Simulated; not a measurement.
Choice of functional: YTl

```
Y Tl
1.0
     3.77760    0.00000    0.00000
     0.00000    3.77760    0.00000
     0.00000    0.00000    3.77760
Y Tl
1 1
Cartesian
  1.8888 1.8888 1.8888
  0.0000 0.0000 0.0000
```

Atom numbers follow the list: Y1, Tl2.

The cell is the one relaxed in the Materials Project (mp-11575), not relaxed further here; entries there can be hypothetical.

No spin–orbit coupling, which matters for the heavy atoms here.

One fixed cell is solved with several functionals by full-potential LAPW, scalar-relativistically. A positive pressure means that the functional wants a larger cell.

The runs use a Γ-centred 11×11×11 k mesh, Fermi–Dirac smearing of 0.08 eV, basis error target 0.5 meV/atom, no spin polarisation.

```csv
setting,P (GPa),"lowest level at Γ above −25 eV, from the valence-band top or, without a gap, the Fermi level (eV)"
r²SCAN,0.11,-24.10
LDA,-4.10,-22.95
PBEsol,-1.98,-22.96
PBE,1.08,-23.05
```

Time and hardware: 4 timed runs behind this (inputs of 2 atoms) needed 26 to 71 s of wall time each, on one thread (processor not recorded). The program was a development build.
